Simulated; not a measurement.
# A trial form of ScIn3

Theory: DFT PBE, scalar-relativistic, plane waves, PAW. Cutoff 420 eV, Gaussian smearing, Γ-centred meshes. Cell and atoms relax first on a coarse mesh and then on a finer one. In between, the cell is made exact in the group found at 0.06 Å. In metals the finer mesh still leaves noise of several meV/atom or more. The steps can't lower the symmetry of their start. Collinear spin is switched on along the way, since trial moments persisted in a coarse test.

A trial structure of ScIn3 was built thus: random cell by space group and Wyckoff sites (P6/mmm, No. 191). Its size is a rough estimate.

Space group P6/mmm (No. 191). a = 5.097 Å, b = 5.097 Å, c = 4.992 Å, α = 90.00°, β = 90.00°, γ = 120.00°
```
atom  site  symmetry       x       y       z
  Sc    1b     6/mmm  0.0000  0.0000  0.5000
  In    3g       mmm  0.5000  0.0000  0.5000
```

Formation energies are uncorrected and refer to the elements' standard structures at the same level.

Task: Which structure results?

Result: The symmetry stays P6/mmm (No. 191). The volume per atom shrinks by 5.1 %, from 28.1 to 26.7 Å³. The shortest distance goes from 2.55 Å (Sc–In and In–In) to 3.10 Å (Sc–In and In–In). The ratio c/a of the conventional cell changes by a factor of 0.53. The energy falls by about 1.8 eV/atom (the start's value is from the coarse mesh). Conventional cell: a = 6.207 Å, c = 3.195 Å. Sc is surrounded by 6 In at 3.10 Å and 2 Sc at 3.20 Å; In is surrounded by 6 In at 3.10–3.20 Å and 2 Sc at 3.10 Å.

```
Sc In
1.0
     6.20692    0.00000    0.00000
    -3.10346    5.37535    0.00000
     0.00000    0.00000    3.19535
Sc In
1 3
Direct
  0.00000 0.00000 0.50000
  0.50000 0.00000 0.50000
  0.00000 0.50000 0.50000
  0.50000 0.50000 0.50000
```

Task: How does it come out in energy, and is it a metal?

Result:

* Formation energy: +0.01 eV/atom
* Gap on the 12×12×14 mesh of the 4-atom cell: 0 eV (a metal)
* Net moment per atom: 0.17 μB
* Moment by site: Sc 0.4 μB

The formation energy is too near zero to say whether this cell lies below the elements.

The last run used collinear spin and Gaussian smearing of 0.10 eV. For metals, differences of a few meV/atom aren't resolved. The magnetic state reached may not be the lowest. Symmetry constrained the relaxation, so the result can be a saddle point. In all, the 5 runs took 9.4 min on 1 thread of Intel(R) Xeon(R) Processor @ 2.70GHz, on a shared host. Another cell of ScIn3 relaxed alike but without spin, in Pm-3m (a cell as deposited in COD), lies 0.31 eV/atom lower, so this cell isn't the stable form at this level. Site moments count only spheres around the atoms; the net moment includes the space between them.
